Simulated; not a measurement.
# ZnCdSe2: an axial (c/a) deformation path

The task here is to estimate one member of a computed series from the others.

Computed with an electronic-structure code (DFT PBE, scalar-relativistic, plane waves, PAW, unless a step's input says otherwise).

1 further run of the same task is left out (it didn't finish).

## The starting structure

The structure is trigonal, space group P3m1 (No. 156). The conventional cell has a = 4.225 Å, b = 4.225 Å, c = 6.925 Å, α = 90.00°, β = 90.00°, γ = 120.00°. Zn (site symmetry 3m) has 4 Se at 2.48 to 2.55 Å as nearest neighbours. Cd (site symmetry 3m) has 4 Se at 2.64 to 2.69 Å as nearest neighbours. Se (site symmetry 3m) has 3 Zn at 2.55 Å and 1 Cd at 2.69 Å as nearest neighbours. Se (site symmetry 3m) is surrounded by 1 Zn at 2.48 Å and 3 Cd at 2.64 Å.

Structure file:

```
CELL_PARAMETERS angstrom
4.22497 0.00000 0.00000
-2.11248 3.65893 0.00000
0.00000 0.00000 6.92533
ATOMIC_POSITIONS crystal
Zn 0.00000 0.00000 0.00013
Cd 0.66667 0.33333 0.49714
Se 0.66667 0.33333 0.10854
Se 0.00000 0.00000 0.64220
```

Source of the structure: the Materials Project (structure only).

Set-up of the first run:

File input.yaml:

```yaml
crystal:
  lattice:
    - [4.2249685155, 0.0, 0.0]
    - [-2.1124842577, 3.6589300646, 0.0]
    - [0.0, 0.0, 6.925334]
  atoms:
    - { symbol: Zn, position: [0.0, 0.0, 0.000126] }
    - { symbol: Cd, position: [0.66666667, 0.33333333, 0.497138] }
    - { symbol: Se, position: [0.66666667, 0.33333333, 0.10854] }
    - { symbol: Se, position: [0.0, 0.0, 0.642196] }
basis:
  ecutwfc: 420
kpoints:
  mp_grid: { grid: [6, 6, 4] }
hamiltonian:
  xc: pbe
scf:
  occupations: { method: gaussian, width: 0.1 }
output:
  forces: true
  stress: true
  eigenvalues: true
```

On the command line:

```bash
$ dft run input.yaml --threads 1 --pin off --max-ram 1228MiB --backend cpu --events-out ev --progress --plain --runs-dir out
```

Steps of the session up to this table: A first look at the start; Zero of the scan; ρ = 0.850; Point ρ = 1.200; ρ = 0.920; ρ = 1.100.

One of the session's tables, all rows but one given; the rest of the session is left out.

The scan, with free energies counted from the undisturbed cell:

| ρ | ΔE (meV/atom) | pressure (GPa) | gap on the mesh (eV) |
| --- | --- | --- | --- |
| 0.850 | 157.4 | 2.7 | 0.87 |
| 0.920 | 39.1 | 0.5 | 0.80 |
| 1.000 | 0.0 | -0.3 | 0.66 |
| 1.100 | ? | ? | ? |
| 1.200 | 124.6 | 1.8 | 0.22 |

Estimate the missing values for ρ = 1.100.

Worked estimate for «ΔE (meV/atom)». A straight line through the neighbours (1.000, 0.0) and (1.200, 124.6) gives 0.0 + (124.6 − 0.0) × (1.100 − 1.000) / (1.200 − 1.000) = 62.3; a parabola fitted to 3 rows on both sides gives 22.6.

The run gave: ΔE (meV/atom): 36.0; pressure (GPa): 0.3; gap on the mesh (eV): 0.47. In «ΔE (meV/atom)» the line misses by +26.3 and the parabola by -13.4.

Timing: 5 of the runs behind this (PBE single point; inputs of 4 atoms) took 19 to 27 s of wall time each (median 24 s), on one thread (processor not recorded). The program was a development build.
